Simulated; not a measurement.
# CaF$_{2}$ (Fm-3m), a vibration from a frozen displacement

Theory: DFT LDA, scalar-relativistic, plane waves, PAW. Cutoff 420 eV, Γ-centred 8×8×8 k-points, Gaussian smearing of 0.05 eV. No spin polarisation. Energies are free energies at this smearing, counted from the undisturbed cell; pressure is positive in compression.

Reference structure (as given, not relaxed at this level; it stands at -6.5 GPa):

```
Ca F
1.0
     0.00000    2.73125    2.73125
     2.73125    0.00000    2.73125
     2.73125    2.73125    0.00000
Ca F
1 2
Direct
  0.00000 0.00000 0.00000
  0.25000 0.25000 0.25000
  0.75000 0.75000 0.75000
```

Every F atom is moved by x along the Cartesian unit vector (0.000, 0.000, 1.000); the cell and all other atoms stay fixed. The cell's volume is 40.75 Å³; the moved atoms weigh 37.997 u together and the others 40.078 u. Some rows repeat others by symmetry and weren't run.

```
  x (Å)  ΔE (meV/cell) total force on the moved atoms along the move (eV/Å) pressure (GPa)
-0.3000         167.15                                                1.1472         -2.9218
-0.2625         127.05                                                0.9916         -3.7461
-0.2250          92.73                                                0.8398         -4.4647
-0.1875          64.01                                                0.6922         -5.0755
-0.1500          40.76                                                0.5484         -5.5771
-0.1125          22.83                                                0.4080         -5.9683
-0.0750          10.12                                                0.2704         -6.2482
-0.0375           2.52                                                0.1348         -6.4164
 0.0000           0.00                                                0.0000         -6.4725
 0.0375           2.52                                               -0.1348         -6.4164
 0.0750          10.12                                               -0.2704         -6.2482
 0.1125          22.83                                               -0.4080         -5.9683
 0.1500          40.76                                               -0.5484         -5.5771
 0.1875          64.01                                               -0.6922         -5.0755
 0.2250          92.73                                               -0.8398         -4.4647
 0.2625         127.05                                               -0.9916         -3.7461
 0.3000         167.15                                               -1.1472         -2.9218
```

Task: What frequency belongs to this motion?

Result: The force constant is k = −dF/dx = 3.595 eV/Å², from the parabola through x = -0.0375, 0 and 0.0375. In every cell the moved atoms swing against the rest, so the mass is μ = m₁m₂/(m₁ + m₂) = 19.505 u, and ν̃ = 521.5 cm⁻¹ × √(|k|/μ) = 224 cm⁻¹, at this cell's pressure of -6.5 GPa. To first order in x, and within 1 %, the force on every atom lies along the move and, within each of the two groups, in proportion to the atom's mass, so this is itself a mode at the zone centre of this cell, taken without macroscopic field (the transverse frequency in a polar insulator).

Task: How far does the harmonic law reach?

Result: At x = -0.300 Å, kx²/2 = 161.76 meV against the computed 167.15 meV (+3.3 %): the well is still close to harmonic there.

Task: The pressure changes with x². What does that say about the frequency under compression?

Result: With E = k(V)x²/2, k ∝ V^(−2γ) and x scaling with the cell as V^(1/3), P − P0 = −∂E/∂V = (2γ − 2/3) ΔE/V. At x = 0.0750 Å, V(P − P0) = 40.75 × 0.22424 / 160.2 eV = 57.03 meV and ΔE = 10.12 meV, so γ = 1/3 + V(P − P0)/(2ΔE) = 3.15. This is the Grüneisen parameter of the motion under uniform scaling of the cell: shrinking the cell evenly by 1 % in volume raises the frequency by about 3.15 %.

Time and hardware: 9 of the runs behind this (LDA single point; inputs of 3 atoms) needed 0.79 to 1.9 s of wall time each (median 1.4 s), on one thread (processor not recorded). Launch command: `dft run input.yaml --threads 1 --pin off --max-ram 1228MiB --backend cpu --events-out ev --progress --plain --runs-dir out`. The program was a development build.
